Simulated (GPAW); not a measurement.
Input of a GPAW 26.7.0 run:

The input run.py:

```python
from ase import Atoms
from ase.calculators.mixing import SumCalculator
from ase.filters import FrechetCellFilter
from ase.io import write
from ase.optimize import BFGS
from dftd3.ase import DFTD3
from gpaw import GPAW, PW, setup_paths

setup_paths.insert(0, '.')

atoms = Atoms(['Rh', 'Al'],
              cell=[[2.97732247, 0.0, 0.0],
                    [0.0, 2.97732247, 0.0],
                    [0.0, 0.0, 2.97732247]],
              scaled_positions=[[0.5, 0.5, 0.5],
                                [0.0, 0.0, 0.0]],
              pbc=True)

calc = GPAW(mode=PW(600),
            xc='PBEsol',
            kpts={'size': (9, 9, 9), 'gamma': True},
            occupations={'name': 'fermi-dirac', 'width': 0.05},
            nbands=19,
            convergence={'density': 1e-05, 'forces': 0.0001},
            maxiter=150,
            txt='gpaw.txt')
atoms.calc = SumCalculator([calc, DFTD3(method='pbesol', damping='d3bj')])
opt = BFGS(FrechetCellFilter(atoms), trajectory='relax.traj', logfile='-')
done = opt.run(fmax=0.02, steps=60)
calc.write('gs.gpw')
write('result.traj', atoms)
print('Converged:', done)
print('Cell:', atoms.cell.cellpar().round(4))
print('Volume:', round(atoms.get_volume(), 4))
print(atoms.get_scaled_positions().round(5))
```

Potentials or basis: PAW data sets generated in the run's folder for this functional, pw.

Launch:

```sh
$ gpaw-setup -f PBEsol Al Rh
$ OMP_NUM_THREADS=1 python run.py
```

(1) Estimate the band gap on the k mesh.

(2) What does it give for the relaxed volume?

Results:

(1) none (metal or under the smearing width).

(2) 12.85 Å³/atom.

Caveat: the real-space grid changes only in steps as the cell moves; pairwise dispersion overbinds metals, which lowers pressure and volume.

Cost: the PBEsol+D3(BJ) cell relaxation behind this (2 atoms in its input) took 41 s of wall time on one thread of Arm Neoverse V1. The host was shared with other jobs.
